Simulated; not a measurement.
A run of the program is set up as follows.

Contents of input.yaml:

```yaml
crystal:
  lattice:
    - [0.18960382, -2.17228837, -2.0431441]
    - [-2.01972352, 0.10629521, -1.95983549]
    - [2.38320037, 2.28583939, -4.38944304]
  atoms:
    - { symbol: Cu, position: [0.45623224, 0.53068563, 0.48541174] }
    - { symbol: Cu, position: [0.97428428, 0.98586739, 0.0243612] }
    - { symbol: O, position: [0.80166267, 0.74472112, 0.73928024] }
    - { symbol: O, position: [0.26782081, 0.23872587, 0.25094681] }
hamiltonian:
  xc: r2scan
  pseudopotentials: { kind: paw }
kpoints:
  mp_grid: { grid: [10, 10, 5] }
scf:
  occupations: { method: fermi_dirac, width: 0.05 }
output:
  forces: true
  stress: true
  eigenvalues: true
relax:
  f_tol: 0.01
  max_steps: 40
  cell: { stress_tol: 0.05, p_target: 2.0 }
```

Potentials or basis: built-in PAW.

Launch:

```console
$ dft run input.yaml --threads 2 --pin off --max-ram 5632MiB --backend cpu --events-out ev --progress --plain --runs-dir out
```

Estimate the relaxed cell.

a = 4.062 Å, b = 2.878 Å, c = 5.875 Å, α = 60.65°, β = 69.78°, γ = 45.09°.

What does it give for the band gap on the k mesh?

None (metal or under the smearing width).

Estimate the space group after relaxing (to 0.05 Å).

P4_2/mmc (No. 131).

Final structure:
```
Cu O
1.0
    -0.07932   -2.85211   -2.89138
    -1.51262   -0.40358   -2.41479
     2.02290    2.18571   -5.06449
Cu O
2 2
Cartesian
  0.2155 -0.5350 -5.1853
  -1.5919 -3.2557 -5.3062
  0.3036 -1.5161 -8.5012
  0.1274 0.4461 -1.8694
```

Caveat: the run has no spin polarisation; semilocal functionals often make such compounds metallic where correlation or magnetic order opens a gap, which also shifts bond lengths.

The r2SCAN cell relaxation behind this (4 atoms in its input) took 14 min of wall time on 2 threads of Intel Xeon Platinum 8259CL (Skylake/Cascade Lake), with a peak memory of 0.8 GiB. The host was shared with other jobs. The program was a development build.
